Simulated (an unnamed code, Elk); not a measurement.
Field gradients against strain in YN

```xyz
2
Lattice="0.0000 2.4385 2.4385 2.4385 0.0000 2.4385 2.4385 2.4385 0.0000" Properties=species:S:1:pos:R:3 pbc="T T T"
Y     0.0000    0.0000    0.0000
N     2.4385    2.4385    2.4385
```

Atom numbers follow the list: Y1, N2.

The cell is COD entry 9008768, as deposited and not checked against the literature; nothing was relaxed.

All numbers below come from DFT, PBE, all-electron APW+lo, Dirac cores, scalar-relativistic bands (Elk 11.2.3 with local patches).

The runs use a Γ-centred 10×10×10 k mesh, Fermi–Dirac smearing of 0.0272 eV, R·Kmax = 8 on the mean sphere radius, lmax = 10, no spin polarisation; the unnamed code's LAPW agrees with Elk's plain run of this crystal within 0.15 eV in the gap (where the two part, Elk's levels and gaps are left out).

The strain is applied along the Cartesian axes of the cell as listed (the other components stay zero). Fractional coordinates are held (clamped ions).

The columns are Cartesian components of the electric field gradient at the nuclei, in 10²¹ V/m².

No spin–orbit coupling: at heavy atoms the gradients can be off by tens of per cent for that reason.

Only quantities that a quadratic follows smoothly over the whole series are listed; rougher ones are left out.

| εzz | Vzz at Y1 | Vzz at N2 |
| --- | --- | --- |
| -0.0300 | -4.51 | -0.97 |
| -0.0200 | -2.94 | -0.65 |
| -0.0100 | -1.44 | -0.32 |
| 0.0000 | 0.00 | 0.00 |
| 0.0300 | 3.82 | 0.91 |

Question: Fit the series and give the gradient–strain slopes.

Answer: Least-squares fits y = p0 + p1 x + p2 x² to the rows give Vzz at Y1: p1 = 139, p2 = -380; Vzz at N2: p1 = 31.4, p2 = -31. The slopes p1 are in 10²¹ V/m² per unit strain, for clamped ions.

Question: One run, at εzz = 0.0200, is withheld. Predict its row.

Answer: The fits give 2.62, 0.61; the run gave 2.61, 0.62.

Wall time of the runs with 2 atoms in the input: unnamed code, 7.8 s. They ran on one thread of Arm Neoverse V2 (where recorded). The times give a sense of scale. Some hosts were shared, so the times are rough. The unnamed code was a development build.
